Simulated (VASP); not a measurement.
**ZrCl: band structure with PBE**

The system is ZrCl.

```
CELL_PARAMETERS angstrom
1.70500 0.98438 8.88667
-1.70500 0.98438 8.88667
0.00000 -1.96876 8.88667
ATOMIC_POSITIONS crystal
Zr 0.87240 0.87240 0.87240
Zr 0.12760 0.12760 0.12760
Cl 0.62920 0.62920 0.62920
Cl 0.37080 0.37080 0.37080
```

| Property | Result |
| --- | --- |
| Program | VASP 6.6.1 |
| Task | band structure |
| Functional | PBE |
| Potentials or basis | VASP PAW PBE potentials, release 64 (Zr_sv, Cl) |
| Cutoff | 900 eV |
| k mesh | 7 × 7 × 7 |
| Occupations | fermi-dirac, width 0.05 eV |
| Spin | no spin polarisation |
| Further INCAR settings | ALGO = Normal; EDIFF = 1e-06 |

- Band gap along the path: none (metal or under the smearing width)

Levels at the corners of the path, in eV from the Fermi level:
```tsv
point	band 16	band 17	band 18	band 19	band 20	band 21	band 22	band 23
Γ	-1.68	-1.02	-1.02	0.15	0.15	0.24	0.24	2.26
L	-2.55	-1.45	-0.89	-0.85	0.60	1.49	2.13	2.65
L	-2.55	-1.45	-0.89	-0.85	0.60	1.49	2.13	2.65
B1	-2.28	-1.91	-0.94	-0.80	0.82	0.92	1.29	2.07
B	-2.28	-1.91	-0.94	-0.80	0.82	0.92	1.29	2.07
Z	-1.29	-1.14	-1.14	0.13	0.13	0.38	0.38	2.30
Z	-1.29	-1.14	-1.14	0.13	0.13	0.38	0.38	2.30
Γ	-1.68	-1.02	-1.02	0.15	0.15	0.24	0.24	2.26
Γ	-1.68	-1.02	-1.02	0.15	0.15	0.24	0.24	2.26
X	-2.25	-1.91	-0.94	-0.80	0.74	0.99	1.28	2.09
Q	-2.25	-1.91	-0.94	-0.80	0.74	0.99	1.28	2.09
F	-2.06	-1.51	-1.31	-1.12	0.40	1.51	2.49	2.76
F	-2.06	-1.51	-1.31	-1.12	0.40	1.51	2.49	2.76
P1	-2.25	-1.34	-1.31	-1.05	0.45	1.51	2.42	2.69
P1	-2.25	-1.34	-1.31	-1.05	0.45	1.51	2.42	2.69
Z	-1.29	-1.14	-1.14	0.13	0.13	0.38	0.38	2.30
L	-2.55	-1.45	-0.89	-0.85	0.60	1.49	2.13	2.65
P	-2.25	-1.34	-1.31	-1.05	0.45	1.51	2.42	2.69
```

It took 50 min on 1 thread of Intel(R) Xeon(R) Platinum 8488C (Sapphire Rapids), on a shared host, peak memory 1.5 GiB.

Caveat: the log is that of the step along the path at fixed density, whose energy, stress, charges and moments have no meaning.
